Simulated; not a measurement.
# FeAgO2 (R-3m): notebook

Aim: see how the results for FeAgO2 move with the level of theory and the settings. Levels: LDA, PBE. Tasks: elastic constants, phonons.

Program: an electronic-structure code. These are calculated values, not measurements. Logs are shortened: lines on timing, memory, paths and dates and some standing lists are left out, and cuts for length are marked.

## Step 1: Starting point

Symmetry: R-3m, No. 166, trigonal system. Conventional cell: a = 3.039 Å, b = 3.039 Å, c = 18.590 Å, α = 90.00°, β = 90.00°, γ = 120.00°. Around Ag (site symmetry -3m) lie 2 O at 2.07 Å. Fe (site symmetry -3m) is surrounded by 6 O at 2.04 Å. O (site symmetry 3m) is surrounded by 3 Fe at 2.04 Å and 1 Ag at 2.07 Å.

## Step 2: Elastic constants, LDA, collinear spin, ferromagnetic start

input.yaml reads:

```yaml
crystal:
  lattice:
    - [1.51955, 0.8773126015, 6.1966666667]
    - [-1.51955, 0.8773126015, 6.1966666667]
    - [0.0, -1.7546252031, 6.1966666667]
  atoms:
    - { symbol: Ag, position: [0.0, 0.0, 0.0] }
    - { symbol: Fe, position: [0.5, 0.5, 0.5], spin: 3.0 }
    - { symbol: O, position: [0.8888, 0.8888, 0.8888] }
    - { symbol: O, position: [0.1112, 0.1112, 0.1112] }
hamiltonian:
  xc: lda
  pseudopotentials: { kind: paw }
magnetization:
  spin_polarized: true
kpoints:
  mp_grid: { grid: [7, 7, 7] }
scf:
  occupations: { method: fermi_dirac, width: 0.05 }
output:
  forces: true
  stress: true
elastic:
  mode: relaxed_ion
  stencil: two_point
```

Potentials or basis: built-in PAW.

On the command line:

```sh
$ dft run input.yaml --threads 2 --pin off --max-ram 5632MiB --backend cpu --events-out ev --progress --plain --runs-dir out
```

The log of the run:

```text
Warning: RAYON_NUM_THREADS=2 ignored (pool sized by the plan → 2); use --threads N
Engine: dft, aarch64-unknown-linux-gnu
Pseudopotentials: kind: paw
Pseudopotential: Ag, paw, valence charge 19, recommended cutoff 420 eV (normal), Ag.paw
Pseudopotential: Fe, paw, valence charge 16, recommended cutoff 420 eV (normal), Fe.paw
Pseudopotential: O, paw, valence charge 6, recommended cutoff 420 eV (normal), O.paw
Functional definition: SPW92
  exchange = slater_x
  correlation = pw_c
Crystal: 4 atoms, lattice volume = 49.565 Å³
Basis set: ecut = 420 eV, 951 PW (Γ)
Bands: 30, of which v1, the nominal top of the filled ones, is band 24 counted from 1 (23 counted from 0)
Symmetry: 12 space group operations
Space group: R-3m (ITA 166), of the structure as read, at distance tolerance 3.7e-5 Å
Magnetic group: BNS 166.97 (UNI 1327), of the structure as read, at distance tolerance 3.7e-5 Å
k-points: 44 of 343
Non-local potential: Ag, projectors of the file, l = 0: 3, l = 1: 2, l = 2: 2, l = 3: 1
Non-local potential: Fe, projectors of the file, l = 0: 3, l = 1: 2, l = 2: 3, l = 3: 1
Non-local potential: O, projectors of the file, l = 0: 2, l = 1: 2, l = 2: 1
PAW form: soft (Blöchl's): semilocal exchange-correlation on the pseudo side does not see the compensation charge
PAW frozen core: Ag, regenerated for the run's functional, and the local potential with it (the file was generated under x = pbe(κ = 0.804, μ = 0.2195149727645171), c = pbe(β = 0.06672455060314922))
PAW frozen core: Fe, regenerated for the run's functional, and the local potential with it (the file was generated under x = pbe(κ = 0.804, μ = 0.2195149727645171), c = pbe(β = 0.06672455060314922))
PAW frozen core: O, regenerated for the run's functional, and the local potential with it (the file was generated under x = pbe(κ = 0.804, μ = 0.2195149727645171), c = pbe(β = 0.06672455060314922))
PAW one-centre angular grid: Ag, 590 points (default); XC on 64 Gauss nodes
PAW one-centre angular grid: Fe, 590 points (default); XC on 64 Gauss nodes
PAW one-centre angular grid: O, 110 points (default); XC on 64 Gauss nodes
Initial density: superposition of atomic densities (chi_scale 0.1, normalization cell, long waves kept (reshape's long-wave potential 0.59 eV rms))
Starting moments: Σ|m| = 3 μB on 1 of 4 sites
Initial wavefunctions: pseudopotential atomic-orbital guess
Functional: x = slater, c = lda
SCF 1 converged in 22 iterations: F = -12986.375841 eV  dr2 = 1.11e-8
Initial density: read from a saved state, or passed on in memory by an earlier SCF of this step, an earlier step, the calling program or the single point that the run made first
Starting moments: Σ|m| = 3 μB on 1 of 4 sites; this step starts from the density that it was given
Initial wavefunctions: those read from a saved state, or passed on in memory by an earlier step or the calling program
a single point of the input's cell can leave the moments in the input for a lower state (scf.lower_state_search): this run first made a single point of its cell. This run's own SCFs start from the density of the state that the single point found, with the moments in the input. The single point stayed on the moments in the input.
Stability of the state it starts from, as read at its close in the collinear treatment: not read negative (Ritz values of 1 − χ₀K, real part plus size of imaginary part, from 0.47 to 0.70, by its mixing steps under the symmetry group of the SCF that read it); its run was given moments
iter 1 solved again at ethr=3.83e-8 eV; its pass at ethr=3.10e-3 eV (dr2=1.80e-5 eV) is discarded
SCF iter   1: F=—  HF=-12986.375907 eV  |F-HF|=—  |Δ(HF+E_count)|=         —  Δρ=1.17e-6 (↑1.17e-6 ↓7.70e-7)  dr2=1.17e-9  dr2_m=1.10e-10  M=3.812 μB ∫|m|=3.813 μB  β_m=0.65  ethr=3.83e-8  ⟨swp⟩=3.0  Hψ=16320  notcnv=0
eigensolver tolerance schedule: the retry pair's looser diagonalisation over-reported the residual by 15359.49 of it (diagonalisation noise at 0.23 of the residual, at the tolerance the schedule requests for it); recorded, not acted on — ethr = c·dr2/N_el stays at c = 1.0e-1
preconditioner: auto → none  [metal: Δε(μ)=0.005 eV  Ē_g=10.615 eV  σ=0.050 eV  W_gap=0.02  n_scr=4 (ndim 8)  ℏωp=29.4 eV  f_vac=0.014  D(μ)=5.59/eV (n_scr^D=74)]
SCF iter   2: F=—  HF=-12986.375841 eV  |F-HF|=—  |Δ(HF+E_count)|=   6.62e-5  Δρ=1.54e-6 (↑1.54e-6 ↓1.19e-6)  dr2=1.39e-9  dr2_m=6.41e-10  M=3.812 μB ∫|m|=3.813 μB  β_m=0.30  ethr=2.49e-12  ⟨swp⟩=3.1  Hψ=6006  notcnv=0
SCF iter   3: F=—  HF=-12986.375841 eV  |F-HF|=—  |Δ(HF+E_count)|=  4.51e-10  Δρ=7.33e-7 (↑3.75e-7 ↓7.33e-7)  dr2=1.66e-10  dr2_m=8.98e-11  M=3.812 μB ∫|m|=3.813 μB  β_m=0.52  ethr=2.49e-12  ⟨swp⟩=2.0  Hψ=3475  notcnv=0
SCF iter   4: F=—  HF=-12986.375841 eV  |F-HF|=—  |Δ(HF+E_count)|=  1.33e-10  Δρ=6.77e-7 (↑6.51e-7 ↓6.77e-7)  dr2=4.23e-11  dr2_m=1.82e-10  M=3.812 μB ∫|m|=3.813 μB  β_m=0.76  ethr=3.53e-13 (applied; sched 1.00e-12)  ⟨swp⟩=2.2  Hψ=3756  notcnv=0
SCF iter   5: F=—  HF=-12986.375841 eV  |F-HF|=—  |Δ(HF+E_count)|=  1.18e-10  Δρ=4.65e-7 (↑2.76e-7 ↓4.65e-7)  dr2=1.92e-10  dr2_m=1.87e-11  M=3.812 μB ∫|m|=3.813 μB  β_m=0.63  ethr=9.01e-14 (applied; sched 1.00e-12)  ⟨swp⟩=2.0  Hψ=4778  notcnv=0
SCF iter   6: F=—  HF=-12986.375841 eV  |F-HF|=—  |Δ(HF+E_count)|=  4.00e-11  Δρ=4.53e-7 (↑4.53e-7 ↓3.06e-7)  dr2=1.31e-11  dr2_m=6.13e-11  M=3.812 μB ∫|m|=3.813 μB  β_m=0.62  ethr=4.09e-13 (applied; sched 1.00e-12)  ⟨swp⟩=2.0  Hψ=4430  notcnv=0
SCF iter   7: F=—  HF=-12986.375841 eV  |F-HF|=—  |Δ(HF+E_count)|=  9.09e-12  Δρ=2.34e-7 (↑2.13e-7 ↓2.34e-7)  dr2=4.04e-12  dr2_m=2.12e-11  M=3.812 μB ∫|m|=3.813 μB  β_m=0.81  ethr=2.78e-14 (applied; sched 1.00e-12)  ⟨swp⟩=2.5  Hψ=4723  notcnv=0
[... 560 lines left out ...]
  E_local      = -5905.714542  (includes V_loc(G=0)·N_el)
  E_nonlocal   = 409.690192
  E_hartree    = 2493.515012
  E_xc         = -440.942182
  E_vxc        = -566.270765  (∫ρ·V_xc dr)
  E_paw        = -5366.646572  (= ΣΔE_a)
  E_vpaw       = -779.490211  (= ΣTr[D̂ρ^β])
  E_aug_tail   = 0.005957  (compensation charges beyond the density's cutoff)
  E_ewald      = -5392.824590
  E_core_change = 1.320186  (= ΣΔE_core)
  E_smearing   = -0.039725  (= −TS)
  E_closure    = -0.000000  (closes the sum)
  Σ components = -12986.564003   (vs F -12986.564003, Δ=0.00e0)
--- Forces (eV/Å), atoms counted from 1 ---
  atom   1  Ag    -0.00000000    -0.00000000    -0.00000000
  atom   2  Fe     0.00000000     0.00000000     0.00000000
  atom   3  O     -0.00000000    -0.00000000     0.00000005
  atom   4  O      0.00000000     0.00000000    -0.00000005
  max |Σ_I F_I| component: 1.51e-30 eV/Å
--- Stress (GPa, compression-positive) ---
      -25.082885       0.000000      -0.000000
        0.000000     -25.082885      -0.000000
       -0.000000      -0.000000     -16.695817
  P = ⅓ Tr σ = -22.2872 GPa (-222.872 kbar)
--- Band table (eV; the first three rows and the last of 88) ---
  k-point 0 ↑: bands = ["-79.9482", "-75.6793", "-43.5062", "-43.4605", "-43.4605", "-42.1648", "-42.1648", "-41.9619", "-8.3408", "-6.4166", "4.0426", "5.5162", "5.5162", "6.0524", "7.3385", "7.3385", "7.9075", "8.1773", "8.1773", "8.8613", "8.8613", "9.9919", "9.9919", "10.4254", "12.1784", "13.4039", "13.4039", "16.7817", "19.2531", "22.0460"]
  k-point 1 ↑: bands = ["-79.9472", "-75.6784", "-43.5048", "-43.4733", "-43.4638", "-42.1753", "-42.1673", "-41.9603", "-8.1473", "-6.4503", "4.2549", "5.2355", "5.6515", "6.3726", "7.2335", "7.5510", "7.8150", "8.0376", "8.0712", "8.3690", "8.4613", "10.2478", "10.3713", "10.5192", "12.3500", "12.9499", "13.2612", "17.4181", "19.8586", "22.7992"]
  k-point 2 ↑: bands = ["-79.9450", "-75.6764", "-43.5021", "-43.5016", "-43.4712", "-42.1987", "-42.1728", "-41.9569", "-7.6619", "-6.5521", "4.6812", "4.8848", "5.9906", "6.3263", "6.6294", "7.5035", "7.5511", "7.9734", "8.0881", "8.3326", "8.7795", "10.4292", "10.5983", "10.6718", "12.1639", "12.8264", "13.0975", "18.8131", "20.6640", "21.6895"]
  k-point 43 ↓: bands = ["-79.9512", "-74.5192", "-43.5081", "-43.4777", "-43.4681", "-41.0730", "-41.0644", "-40.7920", "-8.0533", "-6.5323", "5.2067", "5.3796", "5.9931", "6.3075", "7.0473", "7.1668", "7.3808", "7.5531", "7.5840", "8.8016", "9.0454", "11.1224", "11.3281", "12.0790", "12.7439", "13.7538", "13.7813", "16.4457", "20.5554", "22.8075"]
--- Elastic constants: 3 strain directions × 2 members + reference (group order 12) ---
  dense FFT box of the reference and of every strained cell: 45×45×45
  strains applied: 11, 33, 23; error gains: componentwise 1.00 (the most a stress slope's error grows in a printed constant), spectral 1.41 (1 for all six strains in a standard setting)
  reference relaxed by the batch: 9 steps; max|allowed force component| 4.33e-1 eV/Å at the deck's positions, 7.67e-8 at the last accepted step, 4.95e-8 by the solve of record
  largest displacement 1.3e-1 Å; the constants are those of the deck's cell at these positions:
  atoms:
    - { symbol: Ag, position: [2.0412628316563856e-20, 2.0412628316564368e-20, 2.0412628310586477e-20] }
    - { symbol: Fe, position: [0.49999999999999994, 0.49999999999999994, 0.49999999999999994] }
    - { symbol: O, position: [0.8817464794112021, 0.8817464794112021, 0.8817464794112022] }
    - { symbol: O, position: [0.11825352058879776, 0.11825352058879776, 0.11825352058879779] }
  C = ∂σ_k/∂η_j (tension-positive GPa; Voigt order 11 22 33 23 13 12):
       125.297     42.460     57.558     -0.983      0.000     -0.000
        42.460    125.297     57.558      0.983     -0.000     -0.000
        65.919     65.919    123.736      0.000      0.000     -0.000
        -1.021      1.021      0.000     34.830     -0.000      0.000
         0.000     -0.000      0.000     -0.000     34.830     -1.021
        -0.000      0.000      0.000     -0.000     -0.983     41.418
  reference stress σ⁰ (GPa):     25.083     25.083     16.696      0.000      0.000     -0.000
  C* (energy form; C + prestress term) asymmetry max|C*_kj − C*_jk| = 3.792e-2 GPa — a small one proves nothing (zero by symmetry where the batch's group is 432, −43m or m−3m); a large one is finite-difference/SCF noise where every solve meets its electron count
  moduli (Voigt/Reuss/Hill, GPa): K = 78.47/78.05/78.26   G = 36.11/35.30/35.71   E = 92.98   ν = 0.302
  mechanically stable: yes (min eigenvalue of sym C = 34.68 GPa)
  strain η (Voigt 11):  stress-route row diagonal C_11 = 125.30 GPa, energy-path curvature d²(F+E_count+ΔE)/dδ²/Ω₀ = 128.17 GPa
         δ    σ_11 (GPa)             F (eV)   n_scf  n_hpsi   n_pw
    -2.000e-3      24.8311      -12986.5795605       2   46134    977   relax 3 steps, max|allowed force component| 1.63e-5 eV/Å
     2.000e-3      25.3323      -12986.5485057       2   46213    980   relax 3 steps, max|allowed force component| 1.68e-7 eV/Å
  strain η (Voigt 33):  stress-route row diagonal C_33 = 123.74 GPa, energy-path curvature d²(F+E_count+ΔE)/dδ²/Ω₀ = 122.94 GPa
         δ    σ_33 (GPa)             F (eV)   n_scf  n_hpsi   n_pw
    -2.000e-3      16.4410      -12986.5742400       2   20346    978   relax 3 steps, max|allowed force component| 2.87e-7 eV/Å
     2.000e-3      16.9359      -12986.5535962       2   20477    980   relax 3 steps, max|allowed force component| 4.18e-7 eV/Å
  strain η (Voigt 23):  stress-route row diagonal C_44 = 34.83 GPa, energy-path curvature d²(F+E_count+ΔE)/dδ²/Ω₀ = 24.67 GPa
         δ    σ_23 (GPa)             F (eV)   n_scf  n_hpsi   n_pw
    -2.000e-3      -0.0696      -12986.5640237       2   46151    980   relax 3 steps, max|allowed force component| 2.27e-6 eV/Å
     2.000e-3       0.0697      -12986.5640322       2   46117    980   relax 3 steps, max|allowed force component| 2.11e-7 eV/Å
```

It took 3.7 min on 2 threads of Arm Neoverse V1, shared host; peak memory 0.65 GiB.

Results:

```
Free energy            : -12986.5640 eV
Pressure               : -22.3 GPa
Band gap on the k mesh : none (metal or under the smearing width)
Net moment             : 1.07 μB per cell
Absolute moment        : 1.16 μB per cell
Site moments           : Ag -0.01; Fe +0.98; O +0.00 μB
Voigt bulk modulus     : 78 GPa
```

Levels at points of the mesh, in eV from the Fermi level:
Spin up:
| k point | band 22 | band 23 | band 24 | band 25 | band 26 | band 27 |
| --- | --- | --- | --- | --- | --- | --- |
| (0.00, 0.00, 0.00) | -1.61 | -1.61 | -1.17 | 0.58 | 1.81 | 1.81 |
Spin down:
```tsv
k point	band 20	band 21	band 22	band 23	band 24	band 25	band 26	band 27
(0.00, 0.00, 0.00)	-2.73	-2.73	-0.57	-0.57	-0.54	0.98	2.39	2.39
```

Elastic tensor in Voigt notation (GPa, in the Cartesian axes of the cell as first typed):
```
125  42  58  -1   0   0
 42 125  58   1   0   0
 66  66 124   0   0   0
 -1   1   0  35   0   0
  0   0   0   0  35  -1
  0   0   0   0  -1  41
```

Caveat: the cell is more than 3 GPa from zero pressure, which shifts response properties; elastic constants of metals need much finer meshes, so these are rough; so large a pressure means that the cell lies far from this level's equilibrium, or that cutoff or potentials fall short; the pressure holds a Pulay correction of +0.7 GPa for the finite cutoff; a cell with one magnetic atom can't hold antiferromagnetic order, which such compounds often take; semilocal functionals often make such compounds metallic where correlation or magnetic order opens a gap, which also shifts bond lengths; the PAW data sets come from PBE, with cores solved anew for the run's functional, which leaves a small shift of forces and pressure.

## Step 3: Phonons, PBE, collinear spin, ferromagnetic start

Edit input.yaml of step 2 so:

```diff
@@ -11,3 +11,3 @@
 hamiltonian:
-  xc: lda
+  xc: pbe
   pseudopotentials: { kind: paw }
@@ -19,7 +19,3 @@
   occupations: { method: fermi_dirac, width: 0.05 }
-output:
-  forces: true
-  stress: true
-elastic:
-  mode: relaxed_ion
-  stencil: two_point
+phonons:
+  method: dfpt
```

Potentials or basis: built-in PAW.

On the command line:

```sh
$ dft run input.yaml --threads 2 --pin off --max-ram 5632MiB --backend cpu --events-out ev --progress --plain --runs-dir out
```

The log of the run:

```text
Warning: RAYON_NUM_THREADS=2 ignored (pool sized by the plan → 2); use --threads N
Engine: dft, aarch64-unknown-linux-gnu
Pseudopotentials: kind: paw
Pseudopotential: Ag, paw, valence charge 19, recommended cutoff 420 eV (normal), Ag.paw
Pseudopotential: Fe, paw, valence charge 16, recommended cutoff 420 eV (normal), Fe.paw
Pseudopotential: O, paw, valence charge 6, recommended cutoff 420 eV (normal), O.paw
Functional definition: PBE
  parameter kappa = 0.804
  parameter beta = 0.06672455060314922
  exchange = pbe_x(kappa = kappa, mu = beta*pi^2/3)
  correlation = pbe_c(beta = beta)
Crystal: 4 atoms, lattice volume = 49.565 Å³
Basis set: ecut = 420 eV, 951 PW (Γ), exchange–correlation on 90×90×90 points (8 copies of the dense FFT grid, shifted against one another)
Bands: 30, of which v1, the nominal top of the filled ones, is band 24 counted from 1 (23 counted from 0)
Symmetry: 12 space group operations
Space group: R-3m (ITA 166), of the structure as read, at distance tolerance 3.7e-5 Å
Magnetic group: BNS 166.97 (UNI 1327), of the structure as read, at distance tolerance 3.7e-5 Å
k-points: 44 of 343
[... 44 lines left out ...]
  E_local      = -5792.601279  (includes V_loc(G=0)·N_el)
  E_nonlocal   = 403.899422
  E_hartree    = 2446.716501
  E_xc         = -445.640609
  E_vxc        = -568.735242  (∫ρ·V_xc dr)
  E_paw        = -5585.367377  (= ΣΔE_a)
  E_vpaw       = -781.318973  (= ΣTr[D̂ρ^β])
  E_aug_tail   = 0.005656  (compensation charges beyond the density's cutoff)
  E_ewald      = -5443.252870
  E_smearing   = -0.024145  (= −TS)
  E_closure    = 0.000000  (closes the sum)
  Σ components = -13204.024675   (vs F -13204.024675, Δ=0.00e0)
--- Band table (eV; the first three rows and the last of 200) ---
  k-point 0 ↑: bands = ["-79.5237", "-78.7116", "-44.7033", "-44.6897", "-44.6897", "-43.0768", "-42.9479", "-42.9479", "-7.7464", "-6.3621", "4.0690", "5.6924", "5.6924", "6.6597", "7.9097", "7.9097", "8.0398", "8.0398", "8.4665", "8.6413", "8.6413", "8.6703", "9.4508", "9.4508", "12.2187", "12.2187", "13.0951", "17.4458", "18.9412", "22.8882"]
  k-point 1 ↑: bands = ["-79.5227", "-78.7109", "-44.7021", "-44.6976", "-44.6916", "-43.0754", "-42.9606", "-42.9512", "-7.5776", "-6.3593", "4.2862", "5.4900", "5.8172", "6.9029", "7.5560", "7.7647", "7.9001", "8.1901", "8.4106", "8.4954", "8.6283", "8.8565", "9.1936", "9.6764", "11.7130", "12.0762", "13.5162", "18.1779", "19.4255", "23.5153"]
  k-point 2 ↑: bands = ["-79.5205", "-78.7093", "-44.7152", "-44.6996", "-44.6959", "-43.0723", "-42.9890", "-42.9585", "-7.1609", "-6.3689", "4.7864", "5.2427", "6.0779", "6.3511", "7.2039", "7.4623", "7.6446", "8.1362", "8.3575", "8.6996", "8.8700", "9.2341", "9.3779", "9.7639", "11.0798", "11.8662", "14.0561", "19.5692", "20.3572", "22.4830"]
  k-point 99 ↓: bands = ["-79.4826", "-74.1596", "-43.0191", "-42.9277", "-42.9184", "-40.2582", "-40.2546", "-40.2469", "-6.9745", "-6.0466", "6.1535", "6.3391", "6.9945", "7.6322", "7.7384", "7.8563", "8.1283", "8.2254", "8.3968", "9.9267", "10.2555", "12.0540", "12.2789", "12.7872", "13.8529", "14.4773", "15.2184", "17.3163", "21.1779", "23.2597"]
--- Phonons (Γ-DFPT): 6 representative perturbations + reference, on 100 of 343 k-points (Σ response iterations 21) ---
  k mesh reduced under 2 symmetry operations, with k and −k counted as one. Each operation leaves every solved perturbation unchanged. A smaller set is not used because it would not reduce the number of displacements times k-points to solve
  ASR residual: 3.588e-3 → 0.000e0 eV/Å²; symmetrization residual: 7.628e-6 eV/Å²
  ASR residual per site (eV/Å²): 3.95e-5 3.59e-3 1.72e-4 1.72e-4
  Γ frequencies (cm⁻¹): 0.00 0.00 0.00 84.66 84.66 185.70 185.70 279.70 286.66 286.66 526.50 556.34
  non-analytic LO–TO correction: not included (Born effective charges unavailable; polar crystals: no LO–TO splitting at Γ)
```

second_order_force_constants.tsv:

```text
# format = dft-second-order-force-constants/2
# a1_ang = 1.5195499999880808e0 8.773126015235481e-1 6.1966666667023595e0
# a2_ang = -1.5195499999880808e0 8.773126015235481e-1 6.1966666667023595e0
[... 41 lines left out ...]
1	1	0	0	0	1	5.425914202871073e0	1.4149621023414474e-23	7.4795505785912e-16	1.4149621023414474e-23	5.425914202871077e0	-2.5172638546841548e-11	7.4795505785912e-16	-2.5172638546841548e-11	1.4785026474635401e1
[... 8 lines left out ...]
3	2	0	0	0	2	7.292451353757948e-1	-1.0028524132065933e-24	-5.818375388596456e-17	-1.4558915250722267e-24	7.292451353757952e-1	8.151534820439985e-12	-5.818375381757839e-17	8.151534820440373e-12	-2.301462936851074e0
3	3	0	0	0	3	2.7580375743838417e0	6.770908314986805e-24	6.90818435621777e-16	6.770908314986805e-24	2.758037574383843e0	-3.5371338509272614e-11	6.908184356217772e-16	-3.5371338509272614e-11	1.5908979826811539e1
```

Wall time 4.3 min (2 threads of Arm Neoverse V1, shared host); peak memory 1.2 GiB.

What came out:

| Quantity | Value |
| --- | --- |
| Free energy | -13204.0247 eV |
| Band gap on the k mesh | none (metal or under the smearing width) |
| Net moment | 4.63 μB per cell |
| Absolute moment | 4.63 μB per cell |
| Site moments | Ag +0.05; Fe +3.63; O +0.27 μB |
| Highest phonon frequency at Γ | 556 cm⁻¹ |

Phonon frequencies in cm⁻¹ (negative: imaginary):
```tsv
q point	frequencies
(0.000, 0.000, 0.000)	0 0 0 85 85 186 186 280 287 287 526 556
```

Caveat: a cell with one magnetic atom can't hold antiferromagnetic order, which such compounds often take; semilocal functionals often make such compounds metallic where correlation or magnetic order opens a gap, which also shifts bond lengths. With open d or f shells a metallic result of PBE can be an artefact of self-interaction; +U or a hybrid may open a gap.
